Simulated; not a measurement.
## LaMg₃: pressure and energy above given cell as volume ratio varies

Plane-wave density functional theory, PAW datasets, Gaussian smearing 0.05 eV: equation of state, the given zero-pressure cell scaled in volume with shape and atoms relaxed. The results are calculated, by an electronic-structure code.

The cell before it is scaled or strained (space group P4/mmm, No. 123):
```
LaMg3
1.0
      4.8199     0.0000     0.0000
      0.0000     4.8199     0.0000
      0.0000     0.0000     5.0182
La Mg
1 3
Direct
  0.00000 0.00000 0.00000
  0.50000 0.00000 0.50000
  0.50000 0.50000 0.00000
  0.00000 0.50000 0.50000
```

Settings of every row: functional BLYP; exact exchange fraction 0; fraction rule fixed; exchange screening 0 Å⁻¹; dispersion none; spin treatment none; moment partition spheres; spin axis none; wave cutoff 420 eV; k mesh 6x6x6.

Atom hubbard u: 0 on all atoms.

Limits: no spin-orbit coupling, which matters for these elements; the cell comes from a prototype or a list of computed structures and needn't be the stable phase.

| row | volume ratio | V (Å³/atom) | pressure (GPa) | energy above given cell (meV per atom) |
| --- | --- | --- | --- | --- |
| 1 | 0.96 | 27.979 | 1.34 | 4.72 |
| 2 | 0.98 | 28.562 | ? | ? |
| 3 | 1 | 29.145 | 0 | 0 |
| 4 | 1.02 | 29.728 | -0.57 | 1.08 |
| 5 | 1.04 | 30.311 | -1.09 | 4.17 |

Question: what pressure and energy above given cell should row 2 give?

Worked fit of pressure. Take u = (V_r/V)^(2/3) − 1 with V_r = 29.437 Å³ an atom, which is twice the finite (Eulerian) strain; such expansions in the strain, on which the Birch-Murnaghan equation of state is built, carry the rest volume and the bulk modulus. The shown rows have u = 0.03445, 0.00667, -0.00654, -0.01932. Least squares give pressure = −0.293 + 43.43 × u + 115.3 × u² GPa; a straight line predicts inner rows, each left out in turn, worse (root mean square 0.051 against 0.0046 GPa). All shown rows lie on it to the printed digit. The pressure vanishes at u = 0.0066, or V = 29.15 Å³ an atom, and there the bulk modulus with shape and atoms relaxed is B = −V dP/dV = (2/3)(1 + u) dP/du = 30.2 GPa. The withheld row has u = 0.02032, so the fit gives −0.293 + 43.43 × (0.02032) + 115.3 × (0.02032)² = 0.64 GPa.

The calculation gave 0.64 GPa. The fit meets it to the printed digit.

Worked fit of energy above given cell. Take u = (V_r/V)^(2/3) − 1 with V_r = 29.437 Å³ an atom, which is twice the finite (Eulerian) strain; such expansions in the strain, on which the Birch-Murnaghan equation of state is built, carry the rest volume and the bulk modulus. The shown rows have u = 0.03445, 0.00667, -0.00654, -0.01932. Least squares give energy above given cell = 0.277 − 82.73 × u + 6144.9 × u² meV per atom; a straight line predicts inner rows, each left out in turn, worse (root mean square 2.7 against 0.0027 meV per atom). All shown rows lie on it to the printed digit. Its lowest point lies at u = 0.0067, or V = 29.14 Å³ an atom, and the curvature there gives the bulk modulus with shape and atoms relaxed, B = (4/9)(1 + u)² E″(u)/V = 30.4 GPa. The withheld row has u = 0.02032, so the fit gives 0.277 − 82.73 × (0.02032) + 6144.9 × (0.02032)² = 1.13 meV per atom.

The calculation gave 1.14 meV per atom. The fit lies 0.01 meV per atom (0.21 % of the column's range) below it, one unit of the last digit.

Timing: 5 of the runs behind this (BLYP fixed-volume relaxation; inputs of 4 atoms) took 6.2 to 7.2 s of wall time each (median 7 s), on 4 threads of Arm Neoverse N1. Launch command: `dft run input.yaml --threads 4 --pin off --max-ram 6144MiB --backend cpu --events-out ev --progress --plain --runs-dir out`. The hosts were shared, so the times are rough. The program was a development build.
